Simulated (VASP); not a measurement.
Wanted: the native input for a VASP 6.6.1 run.

| Quantity | Value |
| --- | --- |
| Task | band structure |
| Functional | PBEsol |
| Potentials or basis | VASP PAW PBE potentials, release 64 (Sn_d, As) |
| Cutoff | 520 eV |
| k mesh | 6 × 6 × 6 |
| Occupations | gaussian, width 0.02 eV |
| Spin | no spin polarisation |
| Further INCAR settings | ALGO = Fast; EDIFF = 1e-07 |

The structure of SnAs lies in POSCAR:

```
SnAs                                    
1.0
    0.0000000000      2.8541683264      2.8541683264
    2.8541683264      0.0000000000      2.8541683264
    2.8541683264      2.8541683264      0.0000000000
  Sn              As            
     1     1
Direct
     0.0000000000000000    0.0000000000000000    0.0000000000000000
     0.5000000000000000    0.5000000000000000    0.5000000000000000
```

The input as run:

INCAR

```
SYSTEM = SnAs
ALGO = Fast
EDIFF = 1E-7
ENCUT = 520
GGA = PS
ISIF = 2
ISMEAR = 0
LASPH = .True.
LCHARG = .False.
LREAL = .False.
LWAVE = .False.
NELM = 60
PREC = Accurate
SIGMA = 0.02
```

KPOINTS

```
k-points
0
Gamma
  6 6 6
  0 0 0
```

KPOINTS_OPT

```
path GXWKGLUWLK,UX
15
line-mode
reciprocal
 0.0000000000  0.0000000000  0.0000000000  G
 0.5000000000  0.0000000000  0.5000000000  X

 0.5000000000  0.0000000000  0.5000000000  X
 0.5000000000  0.2500000000  0.7500000000  W

 0.5000000000  0.2500000000  0.7500000000  W
 0.3750000000  0.3750000000  0.7500000000  K

 0.3750000000  0.3750000000  0.7500000000  K
 0.0000000000  0.0000000000  0.0000000000  G

 0.0000000000  0.0000000000  0.0000000000  G
 0.5000000000  0.5000000000  0.5000000000  L

 0.5000000000  0.5000000000  0.5000000000  L
 0.6250000000  0.2500000000  0.6250000000  U

 0.6250000000  0.2500000000  0.6250000000  U
 0.5000000000  0.2500000000  0.7500000000  W

 0.5000000000  0.2500000000  0.7500000000  W
 0.5000000000  0.5000000000  0.5000000000  L

 0.5000000000  0.5000000000  0.5000000000  L
 0.3750000000  0.3750000000  0.7500000000  K

 0.6250000000  0.2500000000  0.6250000000  U
 0.5000000000  0.0000000000  0.5000000000  X
```

Potentials or basis: VASP PAW PBE potentials, release 64 (Sn_d, As).

Run with:

```console
$ cat potpaw_PBE.64/Sn_d/POTCAR potpaw_PBE.64/As/POTCAR > POTCAR
$ mpirun -np 1 vasp_std > vasp.out
```

It gave:

| Quantity | Value |
| --- | --- |
| Pressure | 0.0 GPa |
| Band gap along the path | none (metal or under the smearing width) |

Caveat: the PAW data sets were made with another functional, which shifts forces and pressure a little; spin-orbit coupling is left out, which moves the levels of the heavy elements.

It took 72 s on 1 thread of AMD EPYC 7R13 Processor (Zen 3), on a shared host, peak memory 0.14 GiB.
